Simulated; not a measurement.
# SiRu: relaxation of cell and atoms with PBE

SiRu:

```
Ru Si
1.0
     2.91612    0.00000    0.00000
     0.00000    2.91612    0.00000
     0.00000    0.00000    2.91612
Ru Si
1 1
Direct
  0.00000 0.00000 0.00000
  0.50000 0.50000 0.50000
```

The cell comes from a database or a generator and needn't be the stable form of this composition.

```json
{
  "Program": "unnamed code",
  "Task": "relaxation of cell and atoms",
  "Functional": "PBE",
  "Potentials or basis": "all-electron LAPW, relativistic spinors",
  "Basis error allowed": "0.001 eV/atom",
  "k mesh": "7 × 7 × 7",
  "Occupations": "fermi-dirac, width 0.05 eV",
  "Spin": "spin-orbit coupling, no magnetisation"
}
```

```
Relaxed volume                         : 12.72 Å³/atom
Relaxed cell                           : a = 2.941 Å, b = 2.941 Å, c = 2.941 Å, α = 90.00°, β = 90.00°, γ = 90.00°
Space group after relaxing (to 0.05 Å) : Pm-3m (No. 221)
Energy gained by relaxing              : 6.5 meV/atom
Ionic steps                            : 4
Pressure after relaxing                : 0.0 GPa
```

Step by step:
```tsv
step	energy change (eV)	largest force (eV/Å)	volume (Å³)
1	0.0000	0.0000	24.80
2	-0.0127	0.0000	25.52
3	-0.0130	0.0000	25.43
4	-0.0130	0.0000	25.43
```

Final structure:
```
Ru Si
1.0
     2.94081    0.00000    0.00000
     0.00000    2.94081    0.00000
     0.00000    0.00000    2.94081
Ru Si
1 1
Cartesian
  0.0000 0.0000 0.0000
  1.4704 1.4704 1.4704
```

Wall time 99 s on 1 thread of Arm Neoverse V2 (shared host), peak memory 0.42 GiB.

Caveat: the k mesh is thin for a metal, which can move the energy by tens of meV per atom.
